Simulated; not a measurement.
Runs of the program on Ta2O5. The structure is monoclinic, space group P2/m (No. 10). The conventional cell has a = 3.841 Å, b = 3.863 Å, c = 6.778 Å, α = 90.00°, β = 105.57°, γ = 90.00°. Ta (site symmetry m) has 5 O at 1.90 to 2.00 Å as nearest neighbours. Around O (site symmetry 2/m) lie 2 Ta at 1.90 Å. O (site symmetry m) is surrounded by 3 Ta at 1.98 to 2.21 Å. Around O (site symmetry m) lie 2 Ta at 1.93 Å. The cell comes from a database or a generator and needn't be the stable form of this composition.

| task | level | U | cell | k mesh | hubbard projectors | double counting | gap on the mesh (eV) | pressure (GPa) | largest force (eV/Å) |
| --- | --- | --- | --- | --- | --- | --- | --- | --- | --- |
| density of states | PBE+U | Ta d U = 3 eV | as given | 5 × 5 × 3 | ortho-atomic (the default) | fll (the default) | 2.75 | 5.5 | (c) |
| density of states | PBE+U | Ta d U = 5 eV | as given | 5 × 5 × 3 | ortho-atomic (the default) | fll (the default) | 3.03 | 6.6 | 0.10 |
| density of states | PBE+U | Ta d U = 6 eV | as given | 5 × 5 × 3 | ortho-atomic (the default) | fll (the default) | 3.19 | 7.2 | 0.13 |
| density of states | PBE+U | Ta d U = 4 eV | as given | 5 × 5 × 3 | ortho-atomic (the default) | fll (the default) | 2.88 | 6.1 | 0.07 |
| relaxation of cell and atoms | BLYP+D3(BJ) | - | relaxed | 7 × 7 × 4 | - | - | 2.32 | 0.0 | - |
| density of states | PBE+U | Ta d U = 8 eV | as given | 5 × 5 × 3 | ortho-atomic (the default) | fll (the default) | (a) | (d) | (b) |

Alike in all rows: potentials or basis built-in PAW; no spin polarisation; cutoff (eV) 420; smearing fermi-dirac 0.05 eV.

Question: Fill in the values left out.

Answer: (a) 3.55; (b) 0.20; (c) 0.04; (d) 8.5.

Caveats: odd divisions of the mesh miss points on the zone boundary, where band edges often lie, so the gap on the mesh can be too wide; spin-orbit coupling is left out, which moves the levels of the heavy elements; the density of states is complete only up to the lowest level of the last band computed (some runs); the plane-wave basis is chosen anew once the cell has moved, so the energies of steps on either side of that aren't comparable (some runs); the PAW data sets come from PBE, with cores solved anew for the run's functional, which leaves a small shift of forces and pressure (some runs).

A k mesh can miss the band edges, and the runs leave out spin-orbit coupling on Ta.

Run times: 6 timed runs behind this (inputs of 7 atoms) took 5.9 to 27 s of wall time each (median 5.9 s), on 4 threads of Arm Neoverse V1 or Arm Neoverse V2. Among them: BLYP+D3(BJ) cell relaxation, 27 s. Launch command: `dft run input.yaml --threads 4 --pin off --max-ram 11264MiB --backend cpu --events-out ev --progress --plain --runs-dir out`. The hosts were shared, and the program was a development build.
